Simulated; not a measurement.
Method: DFT PBE, scalar-relativistic, plane waves, PAW. Settings: cutoff 420 eV, Γ-centred meshes spaced at most about 0.3 Å⁻¹ (2π included), Gaussian smearing. Spin is collinear.

All energies are static (0 K, no zero-point motion).

Compare these two cells of MnF2, each relaxed at this level.

1. (opposed moments near 4.2 μB on the magnetic atoms; signs in the order of the file + − 0 0 0 0)

```xyz
6
Lattice="3.4893 -3.4893 0.0000 3.4893 3.4893 0.0000 0.0000 0.0000 3.3214" Properties=species:S:1:pos:R:3 pbc="T T T"
Mn    3.4893    0.0000    1.6607
Mn    0.0000    0.0000    0.0000
F     3.4893    1.3714    0.0000
F     5.6072    0.0000    1.6607
F     3.4893   -1.3714    0.0000
F     1.3714    0.0000    1.6607
```

2. (parallel moments up to 4.4 μB)

```xyz
3
Lattice="0.0000 2.6180 2.6180 2.6180 0.0000 2.6180 2.6180 2.6180 0.0000" Properties=species:S:1:pos:R:3 pbc="T T T"
Mn    0.0000    0.0000    0.0000
F     1.3090    1.3090    1.3090
F     3.9270    3.9270    3.9270
```

Problem. Which form is favoured at zero pressure, and by what margin per atom?

Solution. Cell 1 is lower, by 78 meV/atom. Cell 1 has the rutile type, space group P4_2/mnm (No. 136), 13.5 Å³/atom and a gap of 2.24 eV on its mesh; cell 2 has the fluorite type, space group Fm-3m (No. 225), 12.0 Å³/atom and a gap of 1.92 eV. Counting F atoms around Mn (those within 1.25 times the shortest such distance or 1.15 times the sum of covalent radii), cell 1 has Mn 6 and cell 2 has Mn 8. Their magnetic states differ too, which can make part of the margin. The lower one is the more open, so pressure narrows the difference. Origin: cell 1, reached from a Materials Project cell; cell 2, invented.

Kohn–Sham gaps at this level usually fall short of measured ones. No Hubbard U is applied to the 3d shell of Mn. The magnetic state reached may not be the lowest. Cells relaxed within their symmetry can be saddle points. Some candidate types were left out of the draw beforehand, so a known form may be missing.
